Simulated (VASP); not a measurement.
# BaO (P6_3/mmc) in VASP: density of states with PBE

Aim: the density of states of BaO with PBE.

Everything below comes from runs of VASP 6.6.1. Logs are shortened: lines on timing, memory, paths and dates and some standing lists are left out, and cuts for length are marked.

## 1. The crystal as given

Symmetry: P6_3/mmc, No. 194, hexagonal system. The conventional cell has a = 3.813 Å, b = 3.813 Å, c = 6.643 Å, α = 90.00°, β = 90.00°, γ = 120.00°. Ba (site symmetry -6m2) is surrounded by 6 O at 2.76 Å. O (site symmetry -3m) is surrounded by 6 Ba at 2.76 Å.

The cell comes from a database or a generator and needn't be the stable form of this composition.

## 2. Density of states, PBE

Input file POSCAR:

```
BaO
1.0
    3.8129254928      0.0000000000      0.0000000000
   -1.9064627464      3.3020903395      0.0000000000
    0.0000000000      0.0000000000      6.6433533040
Ba O
2 2
Direct
    0.3333333333      0.6666666667      0.2500000000
    0.6666666667      0.3333333333      0.7500000000
    0.0000000000      0.0000000000      0.5000000000
    0.0000000000      0.0000000000      0.0000000000
```

Input file INCAR.step1:

```
PREC = Accurate
ENCUT = 520
EDIFF = 1E-6
ISMEAR = 0
SIGMA = 0.02
LREAL = F
LASPH = T
NELM = 100
ALGO = Fast
ISIF = 2
LWAVE = F
LCHARG = T
GGA = PE
NBANDS = 24
```

Input file KPOINTS.step1:

```
Automatic mesh
0
Gamma
  9 9 4
```

Input file INCAR.step2:

```
PREC = Accurate
ENCUT = 520
EDIFF = 1E-6
ISMEAR = -5
SIGMA = 0.02
LREAL = F
LASPH = T
NELM = 100
ALGO = Fast
ISIF = 2
LWAVE = F
LCHARG = F
GGA = PE
LORBIT = 11
NEDOS = 2001
ICHARG = 11
```

Input file KPOINTS.step2:

```
Automatic mesh
0
Gamma
  14 14 6
```

Potentials or basis: VASP PAW PBE potentials, release 64 (Ba_sv, O).

The run is started by

```bash
cat potpaw_PBE.64/Ba_sv/POTCAR potpaw_PBE.64/O/POTCAR > POTCAR
cp INCAR.step1 INCAR
cp KPOINTS.step1 KPOINTS
mpirun -np 1 vasp_std > vasp.out
cp INCAR.step2 INCAR
cp KPOINTS.step2 KPOINTS
mpirun -np 1 vasp_std > vasp.out
```

OUTCAR:

```text
PREC = Accurate
   ENCUT = 520
   EDIFF = 1E-6
   ISMEAR = -5
   LREAL = F
   LASPH = T
   NELM = 100
   ISIF = 2
   GGA = PE
   LORBIT = 11
   ICHARG = 11

 ion  position               nearest neighbor table
   1  0.333  0.667  0.250-   3 2.76   4 2.76   3 2.76   4 2.76   3 2.76   4 2.76   2 3.98   2 3.98
                             2 3.98   2 3.98   2 3.98   2 3.98
   2  0.667  0.333  0.750-   3 2.76   4 2.76   3 2.76   4 2.76   3 2.76   4 2.76   1 3.98   1 3.98
                             1 3.98   1 3.98   1 3.98   1 3.98
   3  0.000  0.000  0.500-   1 2.76   2 2.76   1 2.76   2 2.76   2 2.76   1 2.76
   4  0.000  0.000  0.000-   1 2.76   2 2.76   1 2.76   2 2.76   2 2.76   1 2.76

  LATTYP: Found a hexagonal cell.
 ALAT       =     3.8129254928
 C/A-ratio  =     1.7423244479

  Lattice vectors:

 A1 = (   3.8129254928,   0.0000000000,   0.0000000000)
 A2 = (  -1.9064627464,   3.3020903395,   0.0000000000)
 A3 = (   0.0000000000,   0.0000000000,   6.6433533040)

Analysis of symmetry for initial positions (statically):
=====================================================================
 Subroutine PRICEL returns:
 Original cell was already a primitive cell.

 Routine SETGRP: Setting up the symmetry group for a
 hexagonal supercell.

 Subroutine GETGRP returns: Found 24 space group operations
 (whereof 12 operations were pure point group operations)
 out of a pool of 24 trial point group operations.

The static configuration has the point symmetry D_3d.
 The point group associated with its full space group is D_6h.

Analysis of symmetry for dynamics (positions and initial velocities):
=====================================================================
 Subroutine PRICEL returns:
 Original cell was already a primitive cell.

 Routine SETGRP: Setting up the symmetry group for a
 hexagonal supercell.

 Subroutine GETGRP returns: Found 24 space group operations
 (whereof 12 operations were pure point group operations)
 out of a pool of 24 trial point group operations.

The dynamic configuration has the point symmetry D_3d.
 The point group associated with its full space group is D_6h.

 Subroutine INISYM returns: Found 24 space group operations
 (whereof 12 operations are pure point group operations),
 and found     1 'primitive' translations

----------------------------------------------------------------------------------------

                                     Primitive cell

  volume of cell :      83.6440

  direct lattice vectors                    reciprocal lattice vectors
     3.812925493  0.000000000  0.000000000     0.262265812  0.151419237  0.000000000
    -1.906462746  3.302090339  0.000000000     0.000000000  0.302838474  0.000000000
     0.000000000  0.000000000  6.643353304     0.000000000  0.000000000  0.150526391

  length of vectors
     3.812925493  3.812925493  6.643353304     0.302838474  0.302838474  0.150526391

  position of ions in fractional coordinates (direct lattice)
     0.333333333  0.666666667  0.250000000
     0.666666667  0.333333333  0.750000000
     0.000000000  0.000000000  0.500000000
     0.000000000  0.000000000  0.000000000

  ion indices of the primitive-cell ions
   primitive index   ion index
                 1           1
                 2           2
                 3           3
                 4           4

----------------------------------------------------------------------------------------

 KPOINTS: Automatic mesh

Automatic generation of k-mesh.
 Grid dimensions read from file:
 generate k-points for:   14   14    6

 Generating k-lattice:

  Cartesian coordinates                     Fractional coordinates (reciprocal lattice)
     0.018733272  0.010815660  0.000000000     0.071428571 -0.000000000  0.000000000
     0.000000000  0.021631320  0.000000000     0.000000000  0.071428571  0.000000000
     0.000000000  0.000000000  0.025087732     0.000000000  0.000000000  0.166666667

  Length of vectors
     0.021631320  0.021631320  0.025087732

  Shift w.r.t. Gamma in fractional coordinates (k-lattice)
     0.000000000  0.000000000  0.000000000

 TETIRR: Found   1218 inequivalent tetrahedra from     7056

 Subroutine IBZKPT returns following result:
 ===========================================

 Found     96 irreducible k-points:

 Following reciprocal coordinates:
            Coordinates               Weight
  0.000000  0.000000  0.000000      1.000000
  0.071429  0.000000  0.000000      6.000000
  0.142857  0.000000  0.000000      6.000000
  0.214286  0.000000  0.000000      6.000000
  0.285714  0.000000  0.000000      6.000000
  0.357143  0.000000  0.000000      6.000000
[... 16 lines left out ...]
  0.285714  0.285714  0.000000      6.000000
  0.357143  0.285714  0.000000      6.000000
 [... further k-points ...]
   k-points           NKPTS =     96   k-points in BZ     NKDIM =     96   number of bands    NBANDS=     20
   number of dos      NEDOS =   2001   number of ions     NIONS =      4
   total plane-waves  NPLWV =  39200
   dimension x,y,z NGX =    28 NGY =   28 NGZ =   50
   dimension x,y,z NGXF=    56 NGYF=   56 NGZF=  100
   ions per type =               2   2
   NGX,Y,Z   is equivalent  to a cutoff of  12.21, 12.21, 12.51 a.u.
   NGXF,Y,Z  is equivalent  to a cutoff of  24.42, 24.42, 25.02 a.u.
 SYSTEM =  unknown system
   PREC   = accura    normal or accurate (medium, high low for compatibility)
   ISTART =      0    job   : 0-new  1-cont  2-samecut
   ICHARG =     11    charge: 1-file 2-atom 10-const
   ISPIN  =      1    spin polarized calculation?
   LNONCOLLINEAR =      F non collinear calculations
   LSORBIT =      F    spin-orbit coupling
   LASPH  =      T    aspherical Exc in radial PAW
   ENCUT  =  520.0 eV  38.22 Ry    6.18 a.u.   7.09  7.09 12.35*2*pi/ulx,y,z
   NELM   =    100;   NELMIN=  2; NELMDL=  0     # of ELM steps
   EDIFF  = 0.1E-05   stopping-criterion for ELM
   LREAL  =      F    real-space projection
[... 7 lines left out ...]
   TEBEG  =    0.0;   TEEND  =   0.0 temperature during run
   PSTRESS=    0.0 pullay stress
   NELECT =      32.0000    total number of electrons
   NUPDOWN=      -1.0000    fix difference up-down
   EMIN   =  10.00;   EMAX   =-10.00  energy-range for DOS
   EFERMI =   0.00;   METHOD = LEGACY
   ISMEAR =    -5;   SIGMA  =   0.02  broadening in eV -4-tet -1-fermi 0-gaus
   EFERMI_NEDOS =   21; number of points for ismear=-14 and -15
   IALGO  =     68    algorithm
   IMIX   =      4    mixing-type and parameters
     AMIX     =   0.40;   BMIX     =  1.00
     AMIX_MAG =   1.60;   BMIX_MAG =  1.00
  volume/ion in A,a.u.               =      20.91       141.11
  Fermi-wavevector in a.u.,A,eV,Ry     =   1.188447  2.245840 19.216966  1.412407
  Thomas-Fermi vector in A             =   2.324577
   LORBIT       =     11    0 simple, 1 ext, 2 COOP (PROOUT), +10 PAW based schemes
   GGA     = PE    functional components
   LHFCALC =     F    Hartree Fock is set to
   AEXX    =    0.0000 exact exchange contribution
   IVDW    =     0    specifies the selected vdW correction
   LEPSILON=     F    determine dielectric tensor
   LRPA    =     F    only Hartree local field effects (RPA)
 non-spin polarized calculation
 RMM-DIIS sequential band-by-band and
 Fermi weights with tetrahedron method with Bloechl corrections
  energy-cutoff  :      520.00
  volume of cell :       83.64
 maximum number of plane-waves:      2270

 number of electron      32.0000006 magnetization

 Free energy of the ion-electron system (eV)
  ---------------------------------------------------
  ext. energy  EPLUGINS =         0.00000000
  ---------------------------------------------------
  free energy    TOTEN  =       -23.50185887 eV

  energy without entropy =      -23.50185887  energy(sigma->0) =      -23.50185887

 E-fermi :   2.0754     XC(G=0):  -9.7031

 val. band max:        2.0628257099   @ k =   0.0000   0.0000   0.0000
 cond. band min:       4.4411879835   @ k =   0.5000  -0.0000   0.0000
 fundamental gap:      2.3783622736
 Fermi energy:         2.0753664534

 k-point     1 :       0.0000    0.0000    0.0000
  band No.  band energies     occupation
      1     -23.9880      2.00000
      2     -23.7661      2.00000
      3     -13.8013      2.00000
      4     -13.0640      2.00000
      5      -8.5156      2.00000
      6      -8.5012      2.00000
[... 12 lines left out ...]
     19       6.1656      0.00000
     20       7.1804      0.00000

 k-point     2 :       0.0714    0.0000    0.0000
  band No.  band energies     occupation
      1     -23.9753      2.00000
      2     -23.7587      2.00000
      3     -13.7764      2.00000
      4     -13.0968      2.00000
      5      -8.5966      2.00000
      6      -8.5385      2.00000
[... 12 lines left out ...]
     19       6.2663      0.00000
     20       7.3174      0.00000

 k-point     3 :       0.1429    0.0000    0.0000
  band No.  band energies     occupation
      1     -23.9391      2.00000
      2     -23.7380      2.00000
      3     -13.7052      2.00000
      4     -13.1887      2.00000
      5      -8.8229      2.00000
      6      -8.6233      2.00000
[... 12 lines left out ...]
     19       6.5564      0.00000
     20       7.7107      0.00000

 k-point     4 :       0.2143    0.0000    0.0000
  band No.  band energies     occupation
      1     -23.8850      2.00000
      2     -23.7086      2.00000
      3     -13.5969      2.00000
      4     -13.3233      2.00000
      5      -9.1154      2.00000
      6      -8.7346      2.00000
[... 12 lines left out ...]
     19       7.0381      0.00000
     20       8.3853      0.00000

 k-point     5 :       0.2857    0.0000    0.0000
  band No.  band energies     occupation
      1     -23.8219      2.00000
      2     -23.6775      2.00000
      3     -13.4746      2.00000
      4     -13.4679      2.00000
      5      -9.4121      2.00000
      6      -8.9225      2.00000
[... 12 lines left out ...]
     19       7.6747      0.00000
     20       7.9117      0.00000

 k-point     6 :       0.3571    0.0000    0.0000
  band No.  band energies     occupation
      1     -23.7604      2.00000
      2     -23.6526      2.00000
      3     -13.6128      2.00000
      4     -13.3421      2.00000
      5      -9.6607      2.00000
      6      -9.1014      2.00000
[... 12 lines left out ...]
     19       7.3759      0.00000
     20       8.3020      0.00000

 k-point     7 :       0.4286    0.0000    0.0000
  band No.  band energies     occupation
      1     -23.7126      2.00000
      2     -23.6397      2.00000
      3     -13.7092      2.00000
      4     -13.2486      2.00000
      5      -9.8242      2.00000
      6      -9.2316      2.00000
[... 12 lines left out ...]
     19       7.0199      0.00000
     20       8.8259      0.00000
[... 277 lines left out ...]
 k-point    20 :       0.2143    0.2143    0.0000
  band No.  band energies     occupation
      1     -23.7454      2.00000
      2     -23.6451      2.00000
      3     -13.6326      2.00000
      4     -13.3111      2.00000
      5      -9.6295      2.00000
      6      -9.0877      2.00000
[... 12 lines left out ...]
     19       7.9128      0.00000
     20       7.9161      0.00000

 k-point    21 :       0.2857    0.2143    0.0000
  band No.  band energies     occupation
      1     -23.6989      2.00000
      2     -23.6320      2.00000
      3     -13.7179      2.00000
      4     -13.2202      2.00000
      5      -9.6982      2.00000
      6      -9.2815      2.00000
[... 12 lines left out ...]
     19       7.7213      0.00000
     20       8.4665      0.00000

 k-point    22 :       0.3571    0.2143    0.0000
  band No.  band energies     occupation
      1     -23.6679      2.00000
      2     -23.6296      2.00000
      3     -13.7649      2.00000
      4     -13.1677      2.00000
      5      -9.7009      2.00000
      6      -9.4293      2.00000
[... 12 lines left out ...]
     19       7.5982      0.00000
     20       9.0173      0.00000

 k-point    23 :       0.2857    0.2857    0.0000
  band No.  band energies     occupation
      1     -23.6645      2.00000
      2     -23.6283      2.00000
      3     -13.7668      2.00000
      4     -13.1612      2.00000
      5      -9.6562      2.00000
      6      -9.4137      2.00000
[... 12 lines left out ...]
     19       7.8714      0.00000
     20       8.7626      0.00000

 k-point    24 :       0.3571    0.2857    0.0000
  band No.  band energies     occupation
      1     -23.6470      2.00000
      2     -23.6321      2.00000
      3     -13.7837      2.00000
      4     -13.1397      2.00000
      5      -9.5702      2.00000
      6      -9.5155      2.00000
[... 12 lines left out ...]
     19       7.9421      0.00000
     20       8.8877      0.00000

 [... further k-points ...]

------------------------ aborting loop because EDIFF is reached ----------------------------------------

  FORCE on cell =-STRESS in cart. coord.  units (eV):
  Direction    XX          YY          ZZ          XY          YZ          ZX
  --------------------------------------------------------------------------------------
  -------------------------------------------------------------------------------------
  Total        0.9069293      0.9069293      0.8469311      0.0000000      0.0000000     -0.0000000
  in kB       17.3719822     17.3719822     16.2227343      0.0000000      0.0000000     -0.0000000
  external PRESSURE =      16.9888996 kB  Pullay stress =       0.0000000 kB

 VOLUME and BASIS-vectors are now :
 -----------------------------------------------------------------------------
  energy-cutoff  :      520.00
  volume of cell :       83.64
      direct lattice vectors                 reciprocal lattice vectors
     3.812925493  0.000000000  0.000000000     0.262265812  0.151419237  0.000000000
    -1.906462746  3.302090339  0.000000000     0.000000000  0.302838474  0.000000000
     0.000000000  0.000000000  6.643353304     0.000000000  0.000000000  0.150526391

 POSITION                                       TOTAL-FORCE (eV/Angst)
 -----------------------------------------------------------------------------------
     -0.00000      2.20139      1.66084        -0.000000      0.000000      0.000000
      1.90646      1.10070      4.98251         0.000000      0.000000      0.000000
      0.00000      0.00000      3.32168        -0.000000      0.000000      0.000000
      0.00000      0.00000      0.00000        -0.000000      0.000000      0.000000
 -----------------------------------------------------------------------------------
    total drift:                                0.000000     -0.000000      0.000000

  FREE ENERGIE OF THE ION-ELECTRON SYSTEM (eV)
  ---------------------------------------------------
  free  energy   TOTEN  =       -23.5018588721 eV

  energy  without entropy=      -23.5018588721  energy(sigma->0) =      -23.50185887

 total charge

# of ion       s       p       d       tot
------------------------------------------
    1        2.017   5.607   0.373   7.997
    2        2.017   5.607   0.373   7.997
    3        1.558   3.380   0.000   4.938
    4        1.558   3.380   0.000   4.938
--------------------------------------------------
tot          7.151  17.975   0.746  25.871
```

It took 84 s on 1 thread of Intel Xeon 6975P-C (Granite Rapids), shared host; peak memory 0.28 GiB.

Results:

```yaml
Valence_electrons_inside_the_program's_atomic_spheres: Ba 8.00; O 4.94
```

Levels at points of the mesh, in eV from the valence-band top:
```
           k point  band 13  band 14  band 15  band 16  band 17  band 18  band 19  band 20
(0.00, 0.00, 0.00)    -1.01    -0.87    -0.87     0.00     3.16     3.94     4.10     5.12
(0.50, 0.00, 0.00)    -1.17    -0.71    -0.28    -0.07     2.38     4.83     4.97     6.99
(0.00, 0.00, 0.50)    -0.97    -0.97    -0.97    -0.97     4.06     4.06     5.61     5.67
(0.50, 0.00, 0.50)    -1.12    -1.12    -0.86    -0.86     3.72     3.72     5.43     5.43
```

States per cell in windows of 0.5 eV (zero at the valence-band top; states under -8 eV left out):
| from (eV) | total | O3_p | O4_p | Ba1_d | Ba2_d | Ba1_p | Ba2_p |
| --- | --- | --- | --- | --- | --- | --- | --- |
| -8.0 | 0.00 | 0.00 | 0.00 | 0.00 | 0.00 | 0.00 | 0.00 |
| -7.5 | 0.00 | 0.00 | 0.00 | 0.00 | 0.00 | 0.00 | 0.00 |
| -7.0 | 0.00 | 0.00 | 0.00 | 0.00 | 0.00 | 0.00 | 0.00 |
| -6.5 | 0.00 | 0.00 | 0.00 | 0.00 | 0.00 | 0.00 | 0.00 |
| -6.0 | 0.00 | 0.00 | 0.00 | 0.00 | 0.00 | 0.00 | 0.00 |
| -5.5 | 0.00 | 0.00 | 0.00 | 0.00 | 0.00 | 0.00 | 0.00 |
| -5.0 | 0.00 | 0.00 | 0.00 | 0.00 | 0.00 | 0.00 | 0.00 |
| -4.5 | 0.00 | 0.00 | 0.00 | 0.00 | 0.00 | 0.00 | 0.00 |
| -4.0 | 0.00 | 0.00 | 0.00 | 0.00 | 0.00 | 0.00 | 0.00 |
| -3.5 | 0.00 | 0.00 | 0.00 | 0.00 | 0.00 | 0.00 | 0.00 |
| -3.0 | 0.00 | 0.00 | 0.00 | 0.00 | 0.00 | 0.00 | 0.00 |
| -2.5 | 0.02 | 0.00 | 0.00 | 0.00 | 0.00 | 0.00 | 0.00 |
| -2.0 | 1.67 | 0.40 | 0.40 | 0.06 | 0.06 | 0.01 | 0.01 |
| -1.5 | 3.53 | 0.94 | 0.94 | 0.13 | 0.13 | 0.05 | 0.05 |
| -1.0 | 4.58 | 1.31 | 1.31 | 0.14 | 0.14 | 0.09 | 0.09 |
| -0.5 | 2.16 | 0.67 | 0.67 | 0.03 | 0.03 | 0.06 | 0.06 |
| 0.0 | 0.00 | 0.00 | 0.00 | 0.00 | 0.00 | 0.00 | 0.00 |
| 0.5 | 0.00 | 0.00 | 0.00 | 0.00 | 0.00 | 0.00 | 0.00 |
| 1.0 | 0.00 | 0.00 | 0.00 | 0.00 | 0.00 | 0.00 | 0.00 |
| 1.5 | 0.00 | 0.00 | 0.00 | 0.00 | 0.00 | 0.00 | 0.00 |
| 2.0 | 0.00 | 0.00 | 0.00 | 0.00 | 0.00 | 0.00 | 0.00 |
| 2.5 | 0.40 | 0.00 | 0.00 | 0.08 | 0.08 | 0.01 | 0.01 |
| 3.0 | 0.93 | 0.02 | 0.02 | 0.18 | 0.18 | 0.02 | 0.02 |
| 3.5 | 0.89 | 0.03 | 0.03 | 0.16 | 0.16 | 0.02 | 0.02 |
| 4.0 | 1.00 | 0.04 | 0.04 | 0.17 | 0.17 | 0.02 | 0.02 |
| 4.5 | 1.16 | 0.07 | 0.07 | 0.20 | 0.20 | 0.02 | 0.02 |
| 5.0 | 1.40 | 0.08 | 0.08 | 0.27 | 0.27 | 0.01 | 0.01 |
| 5.5 | 1.31 | 0.06 | 0.06 | 0.27 | 0.27 | 0.01 | 0.01 |
| 6.0 | 0.67 | 0.03 | 0.03 | 0.15 | 0.15 | 0.01 | 0.01 |
| 6.5 | 0.23 | 0.01 | 0.01 | 0.06 | 0.06 | 0.00 | 0.00 |
| 7.0 | 0.00 | 0.00 | 0.00 | 0.00 | 0.00 | 0.00 | 0.00 |
| 7.5 | 0.00 | 0.00 | 0.00 | 0.00 | 0.00 | 0.00 | 0.00 |

The run has no spin-orbit coupling, so splittings on Ba are missing.
